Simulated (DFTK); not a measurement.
# CsH (Fm-3m) in DFTK: reference runs

Reference runs on CsH: the cell as given and a disturbed copy.

Everything below comes from runs of DFTK 0.8.2. Logs are shortened: lines on timing, memory, paths and dates and some standing lists are left out, and cuts for length are marked.

## (1) The structure

Symmetry: Fm-3m, No. 225, cubic system. The conventional cell has a = 6.376 Å, b = 6.376 Å, c = 6.376 Å, α = 90.00°, β = 90.00°, γ = 90.00°. Cs (site symmetry m-3m) has 6 H at 3.19 Å as nearest neighbours. H (site symmetry m-3m) is surrounded by 6 Cs at 3.19 Å.

## (2) Single point, PBEsol

run.jl reads:

```julia
using DFTK
using PseudoPotentialData
using Unitful, UnitfulAtomic
using LinearAlgebra, Printf
include("save.jl")
disable_threading()

# lattice vectors are the columns
lattice = austrip(1u"Å") * [           0.0          3.188          3.188;
                    3.188            0.0          3.188;
                    3.188          3.188            0.0]
symbols   = [:Cs, :H]
positions = [[0.0, 0.0, 0.0],
             [0.5, 0.5, 0.5]]
pseudopotentials = PseudoFamily("dojo.nc.sr.pbesol.v0_4_1.standard.upf")
elements = Dict(s => ElementPsp(s, pseudopotentials) for s in unique(symbols))
atoms    = [elements[s] for s in symbols]

build_model(lattice, positions; symmetries=true) =
    model_DFT(lattice, atoms, positions;
              functionals=PBEsol(),
              temperature=austrip(0.05u"eV"),
              smearing=Smearing.FermiDirac(),
              symmetries)
Ecut  = 36.0  # hartree
kgrid = [7, 7, 7]
tol   = 1e-6
to_GPa = ustrip(uconvert(u"GPa", 1u"hartree/bohr^3"))

model = build_model(lattice, positions)
basis = PlaneWaveBasis(model; Ecut, kgrid)
display(basis)
scfres = self_consistent_field(basis;
                               tol,
                               nbandsalg=AdaptiveBands(model; n_bands_converge=10))
display(scfres.energies)
@printf "Fermi level: %.6f eV\n" ustrip(auconvert(u"eV", something(scfres.εF, NaN)))
forces = compute_forces_cart(scfres)
println("Forces (eV/Å)")
for (s, f) in zip(symbols, forces)
    @printf "%-3s %12.6f %12.6f %12.6f\n" s ustrip.(auconvert.(u"eV/Å", f))...
end
stress = compute_stresses_cart(scfres)
println("Stress (GPa)")
display(round.(stress * to_GPa; digits=4))
println("Levels at the first k-point (eV): ", round.(ustrip.(auconvert.(u"eV", scfres.eigenvalues[1][1:scfres.n_bands_converge])); digits=4))
save_scf!(scfres; forces, stress)
```

Potentials or basis: dojo.nc.sr.pbesol.v0_4_1.standard.upf (PBEsol).

Command:

```bash
julia --threads=1 run.jl  # save.jl only writes the numbers to a file and isn't shown; printed stress counts tension as positive; times include loading and compiling
```

The log of the run:

```text
PlaneWaveBasis discretization:

    Ecut                 : 36.0 Ha
    fft_size             : (50, 50, 50), 125000 total points
    kgrid                : MonkhorstPack([7, 7, 7])
    num.   red. kpoints  : 343
    num. irred. kpoints  : 20

    Discretized Model(gga_x_pbe_sol+gga_c_pbe_sol, 3D):
        lattice (in Bohr)    : [0         , 6.02445   , 6.02445   ]
                               [6.02445   , 0         , 6.02445   ]
                               [6.02445   , 6.02445   , 0         ]
        unit cell volume     : 437.3 Bohr³

        atoms                : CsH
        pseudopot. family    : PseudoFamily("dojo.nc.sr.pbesol.v0_4_1.standard.upf")

        num. electrons       : 10
        spin polarization    : none
        temperature          : 0.0018375 Ha
        smearing             : DFTK.Smearing.FermiDirac()

        terms                : Kinetic()
                               AtomicLocal()
                               AtomicNonlocal()
                               Ewald(nothing)
                               PspCorrection()
                               Hartree()
                               Xc(gga_x_pbe_sol, gga_c_pbe_sol)
                               Entropy()
n     Energy            log10(ΔE)   log10(Δρ)   Diag   Δtime
---   ---------------   ---------   ---------   ----   ------
  1   -23.91608784806                   -0.80    5.9    3.59s
  2   -23.95573688565       -1.40       -1.33    2.0    2.16s
  3   -23.95836819654       -2.58       -1.70    4.4    2.59s
  4   -23.95882597022       -3.34       -2.50    1.9    1.88s
  5   -23.95884771261       -4.66       -2.92    4.2    2.63s
  6   -23.95884899383       -5.89       -3.81    3.8    2.30s
  7   -23.95884905885       -7.19       -4.18    4.8    2.89s
  8   -23.95884906627       -8.13       -4.97    2.4    2.03s
  9   -23.95884906650       -9.63       -5.45    4.8    2.77s
 10   -23.95884906652      -10.71       -5.97    2.8    2.10s
 11   -23.95884906653      -11.70       -6.89    4.5    2.58s
Energy breakdown (in Ha):
    Kinetic             5.6698909
    AtomicLocal         -13.0068243
    AtomicNonlocal      3.2508765
    Ewald               -16.4153610
    PspCorrection       0.5140721
    Hartree             3.2037011
    Xc                  -7.1752043
    Entropy             -0.0000000

    total               -23.958849066526
Fermi level: 2.953738 eV
Forces (eV/Å)
Cs     -0.000000     0.000000    -0.000000
H       0.000000     0.000000     0.000000
Stress (GPa)
3×3 StaticArraysCore.SMatrix{3, 3, Float64, 9} with indices SOneTo(3)×SOneTo(3):
 0.5446   0.0     0.0
 0.0      0.5446  0.0
 0.0     -0.0     0.5446
Levels at the first k-point (eV): [-19.5907, -6.0231, -6.0231, -6.0231, 0.0868, 7.0071, 7.0071, 7.0071, 7.6757, 8.7806]
```

Wall time 68 s (1 thread of AMD EPYC 9R45 (Zen 5), shared host); peak memory 1.7 GiB.

Results:

```yaml
Free_energy: -651.9535 eV
Pressure: -0.5 GPa
Band_gap_on_the_k_mesh: 2.41 eV, direct
```

Levels at points of the mesh, in eV from the valence-band top:
| k point | band 1 | band 2 | band 3 | band 4 | band 5 | band 6 | band 7 | band 8 | band 9 | band 10 |
| --- | --- | --- | --- | --- | --- | --- | --- | --- | --- | --- |
| (0.00, 0.00, 0.00) | -21.34 | -7.77 | -7.77 | -7.77 | -1.66 | 5.26 | 5.26 | 5.26 | 5.93 | 7.03 |

Caveat: spin-orbit coupling is left out, which moves the levels of the heavy elements; an odd mesh through Γ misses points on the zone boundary, where band edges often lie. PBEsol gaps usually lie below the measured ones, often by a third to a half.

## (3) Single point, PBEsol (atoms moved at random, drawn with an rms of 0.05 Å)

Edit run.jl of step 2 so:

```diff
@@ -12,4 +12,4 @@
 symbols   = [:Cs, :H]
-positions = [[0.0, 0.0, 0.0],
-             [0.5, 0.5, 0.5]]
+positions = [[0.002085, 0.009625, 0.002207],
+             [0.502404, 0.492443, 0.50701]]
 pseudopotentials = PseudoFamily("dojo.nc.sr.pbesol.v0_4_1.standard.upf")
```

Potentials or basis: dojo.nc.sr.pbesol.v0_4_1.standard.upf (PBEsol).

Command:

```bash
julia --threads=1 run.jl  # save.jl only writes the numbers to a file and isn't shown; printed stress counts tension as positive; times include loading and compiling
```

The log of the run:

```text
PlaneWaveBasis discretization:

    Ecut                 : 36.0 Ha
    fft_size             : (50, 50, 50), 125000 total points
    kgrid                : MonkhorstPack([7, 7, 7])
    num.   red. kpoints  : 343
    num. irred. kpoints  : 343

    Discretized Model(gga_x_pbe_sol+gga_c_pbe_sol, 3D):
        lattice (in Bohr)    : [0         , 6.02445   , 6.02445   ]
                               [6.02445   , 0         , 6.02445   ]
                               [6.02445   , 6.02445   , 0         ]
        unit cell volume     : 437.3 Bohr³

        atoms                : CsH
        pseudopot. family    : PseudoFamily("dojo.nc.sr.pbesol.v0_4_1.standard.upf")

        num. electrons       : 10
        spin polarization    : none
        temperature          : 0.0018375 Ha
        smearing             : DFTK.Smearing.FermiDirac()

        terms                : Kinetic()
                               AtomicLocal()
                               AtomicNonlocal()
                               Ewald(nothing)
                               PspCorrection()
                               Hartree()
                               Xc(gga_x_pbe_sol, gga_c_pbe_sol)
                               Entropy()
n     Energy            log10(ΔE)   log10(Δρ)   Diag   Δtime
---   ---------------   ---------   ---------   ----   ------
  1   -23.91609855104                   -0.80    5.3    34.6s
  2   -23.95571514173       -1.40       -1.33    2.0    22.3s
  3   -23.95832061534       -2.58       -1.70    4.4    32.8s
  4   -23.95878119339       -3.34       -2.47    1.9    22.1s
  5   -23.95880693409       -4.59       -2.92    4.1    35.4s
  6   -23.95880823433       -5.89       -3.68    3.4    27.8s
  7   -23.95880831367       -7.10       -4.14    4.7    38.1s
  8   -23.95880832145       -8.11       -4.89    2.8    25.6s
  9   -23.95880832171       -9.60       -5.10    4.5    37.1s
 10   -23.95880832176      -10.30       -5.74    2.0    22.1s
 11   -23.95880832176      -11.42       -6.20    3.8    32.5s
Energy breakdown (in Ha):
    Kinetic             5.6701912
    AtomicLocal         -13.0086351
    AtomicNonlocal      3.2508826
    Ewald               -16.4146357
    PspCorrection       0.5140721
    Hartree             3.2046350
    Xc                  -7.1753185
    Entropy             -0.0000000

    total               -23.958808321760
Fermi level: 2.953740 eV
Forces (eV/Å)
Cs     -0.018532     0.007626    -0.025390
H       0.018532    -0.007625     0.025390
Stress (GPa)
3×3 StaticArraysCore.SMatrix{3, 3, Float64, 9} with indices SOneTo(3)×SOneTo(3):
  0.5348  -0.0011   0.0037
 -0.0011   0.5472  -0.0015
  0.0037  -0.0015   0.5221
Levels at the first k-point (eV): [-19.5899, -6.023, -6.0225, -6.0221, 0.0875, 7.006, 7.0066, 7.0075, 7.6687, 8.7792]
```

It took 12 min on 1 thread of AMD EPYC 9R45 (Zen 5), shared host; peak memory 6.4 GiB.

What came out:

```yaml
Free_energy: -651.9524 eV
Pressure: -0.5 GPa
Largest_force: 0.032 eV/Å
Band_gap_on_the_k_mesh: 2.41 eV, direct
```

Forces in eV/Å, atoms in the order of the input:
```
Cs  -0.019  0.008 -0.025
H    0.019 -0.008  0.025
```

Caveat: spin-orbit coupling is left out, which moves the levels of the heavy elements; an odd mesh through Γ misses points on the zone boundary, where band edges often lie.
